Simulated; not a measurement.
The geometry is COD entry 1524765, unchecked; take it as a test cell.

LaCo$_{5}$: DFT, PBE, all-electron LAPW, scalar-relativistic.

```yaml
crystal:
  lattice:
    - [5.1089983598, 0.0, 0.0]
    - [-2.5544991799, 4.4245223675, 0.0]
    - [0.0, 0.0, 3.97]
  atoms:
    - { symbol: La, position: [0.0, 0.0, 0.0] }
    - { symbol: Co, position: [0.3333333333, 0.6666666667, 0.0], spin: 2.0 }
    - { symbol: Co, position: [0.6666666667, 0.3333333333, 0.0], spin: 2.0 }
    - { symbol: Co, position: [0.5, 0.0, 0.5], spin: 2.0 }
    - { symbol: Co, position: [0.5, 0.5, 0.5], spin: 2.0 }
    - { symbol: Co, position: [0.0, 0.5, 0.5], spin: 2.0 }
magnetization:
  spin_polarized: true
kpoints:
  mp_grid: { grid: [7, 7, 8] }
  band_path:
    path:
      - [0.0, 0.0, 0.0]
      - [0.5, 0.0, 0.0]
      - [0.3333333333, 0.3333333333, 0.0]
      - [0.0, 0.0, 0.0]
      - [0.0, 0.0, 0.5]
      - [0.5, 0.0, 0.5]
      - [0.3333333333, 0.3333333333, 0.5]
      - [0.0, 0.0, 0.5]
      - [0.5, 0.0, 0.5]
    npoints: 8
scf:
  occupations: { method: fermi_dirac, width: 0.08 }
hamiltonian:
  xc: pbe
  pseudopotentials: { kind: all_electron, lapw: { basis_error: 0.001 } }
output:
  forces: true
  stress: true
  eigenvalues: true
  populations: true
  dos: { projected: true, de: 0.2, e_range: [-14, 8] }
```

Output:

```
La: projections on atomic orbitals take those of the free atom 1s2 2s2 2p6 3s2 3p6 3d10 4s2 4p6 4d10 4f0 5s2 5p6 5d1 6s2, of charge +0.00 (hamiltonian.pseudopotentials.projection_atoms)
Co: projections on atomic orbitals take those of the free atom 1s2 2s2 2p6 3s2 3p6 3d7 4s2, of charge +0.00 (hamiltonian.pseudopotentials.projection_atoms)
LAPW: plane waves up to 9.064 Å⁻¹, error target 1.0e-3 eV per atom; small_component_spin mean_spin; Co in spheres of 1.236 Å, 17 of its electrons in bands, Dirac shells []; La in spheres of 1.236 Å, 29 of its electrons in bands, Dirac shells []
Engine: dft
Pseudopotentials: kind: all_electron
Pseudopotential: La, LAPW, valence charge 29, Koelling and Harmon's equation, gaussian nucleus
Pseudopotential: Co, LAPW, valence charge 17, Koelling and Harmon's equation, gaussian nucleus
Functional definition: PBE
  parameter kappa = 0.804
  parameter beta = 0.06672455060314922
  exchange = pbe_x(kappa = kappa, mu = beta*pi^2/3)
  correlation = pbe_c(beta = beta)
Crystal: 6 atoms, lattice volume = 89.741 Å³
Basis set: ecut = 312.9830112603158 eV, 1133 PW (Γ), exchange–correlation at level 2
Bands: 75, of which v1, the nominal top of the filled ones, is band 57 counted from 1 (56 counted from 0)
Symmetry: 24 space group operations
Space group: P6/mmm (ITA 191), of the structure as read, at distance tolerance 4.5e-5 Å
Magnetic group: BNS 191.233 (UNI 1463), of the structure as read, at distance tolerance 4.5e-5 Å
k-points: 40 of 392
Non-local potential: La, projectors of the file, none
Non-local potential: Co, projectors of the file, none
Initial density: superposition of atomic densities (chi_scale 0.1, normalization cell, long waves kept (reshape's long-wave potential 0.00 eV rms))
Starting moments: Σ|m| = 10 μB on 5 of 6 sites
Initial wavefunctions: plane waves of lowest kinetic energy (no species holds an atomic orbital)
Functional: x = pbe(κ = 0.804, μ = 0.2195149727645171), c = pbe(β = 0.06672455060314922)
iter 1 solved again at ethr=1.70e-3 eV; its pass at ethr=1.00e-1 eV (dr2=1.94e0 eV) is discarded
SCF iter   1: F=—  HF=-420696.552769 eV  |F-HF|=—  |Δ(HF+E_count)|=         —  Δρ=2.48e-2 (↑1.65e-2 ↓2.48e-2)  dr2=1.94e0  dr2_m=2.58e-1  M=7.256 μB ∫|m|=8.064 μB  β_m=0.30  ethr=1.70e-3  ⟨swp⟩=2.0  Hψ=38560  notcnv=0
Mixer restart at iter 1: flushing history
preconditioner: auto → Kerker (q_TF=auto, 2.839 Å⁻¹)  [metal: Δε(μ)=0.004 eV  Ē_g=6.763 eV  σ=0.080 eV  W_gap=0.01  n_scr=26 (ndim 8)  ℏωp=28.8 eV  f_vac=0.000  D(μ)=11.28/eV (n_scr^D=150)]
spin=Collinear: Kerker preconditioning applied to the charge; magnetization (m = ρ↑ − ρ↓) channel mixes plain (no charge-response kernel on spin).
SCF iter   2: F=—  HF=-420696.450336 eV  |F-HF|=—  |Δ(HF+E_count)|=   1.02e-1  Δρ=1.79e-2 (↑1.24e-2 ↓1.79e-2)  dr2=1.20e0  dr2_m=1.29e-1  M=7.197 μB ∫|m|=8.153 μB  β_m=0.57  ethr=1.70e-3  ⟨swp⟩=2.0  Hψ=17523  notcnv=0
SCF iter   3: F=—  HF=-420696.424899 eV  |F-HF|=—  |Δ(HF+E_count)|=   2.54e-2  Δρ=9.87e-3 (↑6.54e-3 ↓9.87e-3)  dr2=7.23e-1  dr2_m=9.91e-3  M=6.978 μB ∫|m|=8.290 μB  β_m=0.43  ethr=1.05e-3  ⟨swp⟩=2.0  Hψ=18296  notcnv=0
SCF iter   4: F=—  HF=-420696.256187 eV  |F-HF|=—  |Δ(HF+E_count)|=   1.69e-1  Δρ=3.97e-3 (↑3.97e-3 ↓3.25e-3)  dr2=1.71e-1  dr2_m=1.08e-3  M=7.023 μB ∫|m|=8.442 μB  β_m=0.65  ethr=6.34e-4  ⟨swp⟩=2.0  Hψ=17384  notcnv=0
SCF iter   5: F=—  HF=-420696.242745 eV  |F-HF|=—  |Δ(HF+E_count)|=         —  Δρ=3.62e-3 (↑2.31e-3 ↓3.62e-3)  dr2=6.41e-2  dr2_m=1.37e-3  M=7.056 μB ∫|m|=8.586 μB  β_m=0.65  ethr=1.50e-4  ⟨swp⟩=2.0  Hψ=17359  notcnv=0
the basis was enlarged: its passes take 2.3 MiB over the memory plan, 2 of 2 planned eigensolver slots
SCF iter   6: F=—  HF=-420696.231837 eV  |F-HF|=—  |Δ(HF+E_count)|=   1.09e-2  Δρ=8.01e-4 (↑7.76e-4 ↓8.01e-4)  dr2=8.17e-3  dr2_m=2.94e-5  M=7.076 μB ∫|m|=8.681 μB  β_m=0.70  ethr=5.63e-5  ⟨swp⟩=2.1  Hψ=17222  notcnv=0
iter 7 solved again at ethr=4.03e-7 eV; its pass at ethr=7.17e-6 eV (dr2=4.59e-4 eV) is discarded
SCF iter   7: F=—  HF=-420696.230446 eV  |F-HF|=—  |Δ(HF+E_count)|=   1.39e-3  Δρ=2.50e-4 (↑2.43e-4 ↓2.50e-4)  dr2=4.58e-4  dr2_m=2.97e-6  M=7.087 μB ∫|m|=8.726 μB  β_m=0.85  ethr=4.03e-7  ⟨swp⟩=2.0  Hψ=29225  notcnv=0
SCF iter   8: F=—  HF=-420696.230380 eV  |F-HF|=—  |Δ(HF+E_count)|=   6.65e-5  Δρ=1.18e-4 (↑9.82e-5 ↓1.18e-4)  dr2=5.92e-5  dr2_m=1.31e-6  M=7.091 μB ∫|m|=8.735 μB  β_m=0.92  ethr=4.02e-7  ⟨swp⟩=2.2  Hψ=17235  notcnv=0
SCF iter   9: F=—  HF=-420696.230392 eV  |F-HF|=—  |Δ(HF+E_count)|=   1.29e-5  Δρ=4.72e-5 (↑3.42e-5 ↓4.72e-5)  dr2=1.41e-5  dr2_m=7.10e-8  M=7.091 μB ∫|m|=8.736 μB  β_m=0.81  ethr=5.19e-8  ⟨swp⟩=2.6  Hψ=17325  notcnv=0
SCF iter  10: F=—  HF=-420696.230383 eV  |F-HF|=—  |Δ(HF+E_count)|=   9.69e-6  Δρ=1.14e-5 (↑9.12e-6 ↓1.14e-5)  dr2=5.98e-7  dr2_m=1.19e-8  M=7.091 μB ∫|m|=8.735 μB  β_m=0.84  ethr=1.24e-8  ⟨swp⟩=2.0  Hψ=17214  notcnv=0
SCF iter  11: F=—  HF=-420696.230383 eV  |F-HF|=—  |Δ(HF+E_count)|=   1.30e-8  Δρ=5.14e-6 (↑5.14e-6 ↓5.05e-6)  dr2=9.71e-8  dr2_m=5.68e-9  M=7.091 μB ∫|m|=8.735 μB  β_m=0.92  ethr=5.24e-10  ⟨swp⟩=2.1  Hψ=17220  notcnv=0
SCF iter  12: F=—  HF=-420696.230383 eV  |F-HF|=—  |Δ(HF+E_count)|=   5.98e-8  Δρ=2.06e-6 (↑2.01e-6 ↓2.06e-6)  dr2=2.29e-8  dr2_m=6.76e-10  M=7.091 μB ∫|m|=8.735 μB  β_m=0.96  ethr=8.52e-11  ⟨swp⟩=2.5  Hψ=17287  notcnv=0
SCF iter  13: F=—  HF=-420696.230383 eV  |F-HF|=—  |Δ(HF+E_count)|=  7.57e-10  Δρ=8.83e-7 (↑5.32e-7 ↓8.83e-7)  dr2=3.94e-9  dr2_m=5.87e-11  M=7.091 μB ∫|m|=8.735 μB  β_m=0.88  ethr=2.01e-11  ⟨swp⟩=2.6  Hψ=17300  notcnv=0
SCF iter  14: F=-420696.230383 eV  HF=-420696.230383 eV  |F-HF|=1.04e-8  |Δ(HF+E_count)|=   2.85e-9  Δρ=1.12e-6 (↑1.49e-7 ↓1.12e-6)  dr2=2.49e-9  dr2_m=2.18e-10  M=7.091 μB ∫|m|=8.735 μB  ethr=1.18e-11 (applied; sched 3.46e-12)  ⟨swp⟩=2.0  Hψ=17211  notcnv=0
SCF 1 converged in 14 iterations: F = -420696.230383 eV  dr2 = 2.49e-9
NSCF: frozen V_eff on 65 k-points
SCF converged after 14 iterations
Magnetization: 7.0909 μB (60.5454 up, 53.4546 down)
Absolute magnetization: 8.7351 μB (∫|ρ↑−ρ↓|)
Spin contamination: 0.3235 ħ² per cell (⟨S²⟩ above its minimum at these occupations)
Per-site moments (μB) at R_I (Å): [(-0.15364788547162433, 1.2364647357615193), (1.5842905011131663, 1.2364647357615193), (1.5842905011131663, 1.2364647357615193), (1.5619433935781775, 1.2364647357615193), (1.5619433935781775, 1.2364647357615193), (1.5619433935781775, 1.2364647357615193)]
Free energy (F): -420696.230383 eV
Harris-Foulkes:  -420696.230383 eV  (|F-HF|=1.04e-8)
Internal energy: -420696.018976 eV  (E = F + TS)
E sigma→0 (E₀):  -420696.124680 eV
Entropy (-TS):   -0.211406 eV (-35.234 meV/atom)
Fermi energy:    17.136755 eV
--- Per-component energies (eV) ---
  E_band       = -3633.625041
  E_kinetic    = 439231.222804
  E_xc         = -13672.816925
  E_electrostatic = -846254.424855  (all electrons and nuclei)
  E_smearing   = -0.211406  (= −TS)
  E_closure    = 0.000000  (closes the sum)
  E_atoms      = -420649.802733  (free atoms, spherical and without spin; not in F)
  Σ components = -420696.230383   (vs F -420696.230383, Δ=0.00e0)
  Basis errors (estimates in eV, not in F): energy 3.7e-4 per atom: plane waves 3.1e-4 (1.7e-4 summed), levels above the bands 4.4e-38, relativity 8.2e-8, radial functions 5.3e-5, core shells 2.1e-9; eigenvalues (radial functions only) 8.0e-7; not estimated: angular momenta, meshes, grids; target (lapw.basis_error) 1.0e-3; muffin-tin radii Co 1.236 Å, La 1.236 Å
--- Forces (eV/Å), atoms counted from 1 ---
  atom   1  La     0.00000000    -0.00000000     0.00000000
  atom   2  Co    -0.00000000    -0.00000000     0.00000000
  atom   3  Co    -0.00000000     0.00000000     0.00000000
  atom   4  Co     0.00000000    -0.00000000     0.00000000
  atom   5  Co     0.00000000    -0.00000000     0.00000000
  atom   6  Co    -0.00000000     0.00000000     0.00000000
  max |Σ_I F_I| component: 1.85e-17 eV/Å
--- Stress (GPa, compression-positive) ---
       -3.240724       0.000000       0.000000
        0.000000      -3.240724       0.000000
        0.000000       0.000000      -3.149702
  P = ⅓ Tr σ = -3.2104 GPa (-32.104 kbar)
--- Band table (eV; the first three rows and the last of 80) ---
  k-point 0 ↑: bands = ["-241.2013", "-174.8094", "-174.7805", "-174.7805", "-78.8042", "-78.7969", "-78.7969", "-78.7877", "-78.7761", "-78.7761", "-78.7758", "-78.7203", "-78.7111", "-78.7111", "-42.2427", "-42.1789", "-42.1718", "-42.0684", "-42.0684", "-41.9901", "-41.9901", "-41.9747", "-41.9747", "-41.9501", "-41.9501", "-41.9236", "-41.8832", "-41.8832", "-41.8354", "-14.5266", "1.5472", "1.5472", "1.8898", "9.7919", "12.5219", "13.3754", "13.3754", "13.4336", "13.4336", "13.6936", "13.7720", "13.8091", "13.8091", "13.9930", "14.5161", "14.5161", "15.1112", "15.1112", "15.1974", "15.1974", "15.2806", "15.5012", "15.5201", "15.5201", "15.8450", "15.8450", "16.5392", "16.6700", "16.6700", "17.2952", "18.0687", "18.0687", "18.7189", "19.0035", "19.3336", "19.3336", "20.2383", "20.2666", "20.2666", "20.7281", "20.9409", "20.9997", "20.9997", "21.8266", "21.8266"]
  k-point 1 ↑: bands = ["-241.2013", "-174.8094", "-174.7805", "-174.7805", "-78.8042", "-78.7969", "-78.7969", "-78.7865", "-78.7761", "-78.7761", "-78.7758", "-78.7215", "-78.7111", "-78.7111", "-42.2347", "-42.2187", "-42.1319", "-42.0656", "-42.0656", "-42.0139", "-42.0139", "-41.9529", "-41.9529", "-41.9508", "-41.9508", "-41.9318", "-41.8833", "-41.8833", "-41.8354", "-14.5212", "1.5539", "1.5539", "1.8042", "9.9757", "12.5686", "13.3340", "13.3340", "13.3528", "13.5026", "13.5026", "13.8110", "13.8460", "13.8460", "14.5105", "14.6118", "14.6118", "14.9377", "14.9377", "15.2097", "15.4059", "15.4059", "15.4907", "15.5190", "15.5190", "15.8618", "15.8618", "16.4975", "16.4975", "16.5393", "17.3277", "17.8636", "17.9856", "17.9856", "19.0418", "19.0418", "19.4150", "20.2504", "20.2550", "20.2550", "20.6207", "20.6207", "20.6738", "21.0069", "22.7165", "22.7165"]
  k-point 2 ↑: bands = ["-241.2013", "-174.8094", "-174.7805", "-174.7805", "-78.8042", "-78.7969", "-78.7969", "-78.7833", "-78.7761", "-78.7761", "-78.7758", "-78.7247", "-78.7111", "-78.7111", "-42.2552", "-42.2135", "-42.0951", "-42.0582", "-42.0582", "-42.0394", "-42.0394", "-41.9603", "-41.9603", "-41.9538", "-41.9253", "-41.9253", "-41.8833", "-41.8833", "-41.8354", "-14.5082", "1.5703", "1.5703", "1.6063", "10.4935", "12.6723", "12.9721", "13.2350", "13.2350", "13.7046", "13.7046", "13.9873", "13.9873", "14.0720", "14.7629", "14.7629", "14.7782", "14.7782", "15.0212", "15.1431", "15.4657", "15.5361", "15.5361", "15.6450", "15.6450", "15.9573", "15.9573", "16.0638", "16.0638", "16.5055", "16.5395", "17.4367", "17.7307", "17.7307", "18.4469", "18.4469", "19.8286", "20.2241", "20.2241", "20.2793", "20.4326", "20.4326", "20.4925", "21.4480", "24.1127", "24.1127"]
  k-point 39 ↓: bands = ["-241.2333", "-174.8402", "-174.8122", "-174.8122", "-78.8376", "-78.8298", "-78.8298", "-78.8106", "-78.8106", "-76.8749", "-76.8744", "-76.8341", "-76.8304", "-76.8222", "-40.3171", "-40.2903", "-40.2578", "-40.2366", "-40.2249", "-40.1632", "-40.1327", "-40.1320", "-40.1190", "-40.1145", "-40.1090", "-40.1029", "-40.0824", "-40.0768", "-40.0676", "-14.6076", "1.2083", "1.3655", "1.3948", "12.6864", "13.1643", "13.5306", "13.7230", "14.4853", "14.7442", "15.1405", "15.2461", "15.2602", "15.3580", "15.4581", "15.7733", "15.8097", "15.8781", "16.2646", "16.2985", "16.3291", "16.5614", "16.7512", "16.8052", "17.0773", "17.1922", "17.3215", "17.3928", "17.5619", "17.8384", "17.9569", "18.2893", "18.6745", "18.7024", "19.6929", "19.8959", "20.0775", "20.0877", "20.2751", "20.3282", "20.3364", "20.5616", "21.2757", "21.3067", "21.9443", "22.3568"]
--- Löwdin populations: 6 sites ---
  site symbol       q [e]    m [muB]
     0     La     57.5634    -0.5638
     1     Co     26.6780     1.5993
     2     Co     26.6780     1.5993
     3     Co     26.7201     1.5730
     4     Co     26.7201     1.5730
     5     Co     26.7201     1.5730
  spilling = 0.004793 (of n_electrons = 192.000000)
```

populations.tsv:

```
# site	symbol	l	j	q_up	q_dn
# orbitals = lowdin
# n_electrons = 192.000000
# spilling = 0.004793
# projection_atom_La: 1s2 2s2 2p6 3s2 3p6 3d10 4s2 4p6 4d10 4f0 5s2 5p6 5d1 6s2
# projection_atom_Co: 1s2 2s2 2p6 3s2 3p6 3d7 4s2
0	La	0_1S	-	1.000000	1.000000
0	La	0_2S	-	0.999993	0.999993
0	La	0_3S	-	0.999899	0.999899
0	La	0_4S	-	0.998847	0.998838
0	La	0_5S	-	0.981135	0.980835
0	La	0_6S	-	0.347002	0.401717
0	La	1_2P	-	3.000000	3.000000
0	La	1_3P	-	2.999999	2.999999
0	La	1_4P	-	2.999918	2.999919
0	La	1_5P	-	2.978222	2.979903
0	La	2_3D	-	5.000000	5.000000
0	La	2_4D	-	4.999947	4.999945
0	La	2_5D	-	1.092844	1.554764
0	La	3_4F	-	0.101984	0.147773
1	Co	0_1S	-	0.999991	0.999991
1	Co	0_2S	-	0.999509	0.999527
1	Co	0_3S	-	0.988387	0.988935
1	Co	0_4S	-	0.443388	0.450539
1	Co	1_2P	-	2.999994	2.999995
1	Co	1_3P	-	2.997787	2.997959
1	Co	2_3D	-	4.709624	3.102398
2	Co	0_1S	-	0.999991	0.999991
2	Co	0_2S	-	0.999509	0.999527
2	Co	0_3S	-	0.988387	0.988935
2	Co	0_4S	-	0.443388	0.450539
2	Co	1_2P	-	2.999994	2.999995
2	Co	1_3P	-	2.997787	2.997959
2	Co	2_3D	-	4.709624	3.102398
3	Co	0_1S	-	0.999993	0.999993
3	Co	0_2S	-	0.999628	0.999641
3	Co	0_3S	-	0.990943	0.991398
3	Co	0_4S	-	0.453674	0.477443
3	Co	1_2P	-	2.999996	2.999997
3	Co	1_3P	-	2.998526	2.998636
3	Co	2_3D	-	4.703788	3.106426
4	Co	0_1S	-	0.999993	0.999993
4	Co	0_2S	-	0.999628	0.999641
4	Co	0_3S	-	0.990943	0.991398
4	Co	0_4S	-	0.453674	0.477443
4	Co	1_2P	-	2.999996	2.999997
4	Co	1_3P	-	2.998526	2.998636
4	Co	2_3D	-	4.703788	3.106426
5	Co	0_1S	-	0.999993	0.999993
5	Co	0_2S	-	0.999628	0.999641
5	Co	0_3S	-	0.990943	0.991398
5	Co	0_4S	-	0.453674	0.477443
5	Co	1_2P	-	2.999996	2.999997
5	Co	1_3P	-	2.998526	2.998636
5	Co	2_3D	-	4.703788	3.106426
```

Other magnetic orders may lie lower; this is the state that the run reached.

Cost: the run behind this (6 atoms in its input) took 4.2 min (wall time) on 2 threads (processor not recorded). The program was a development build.
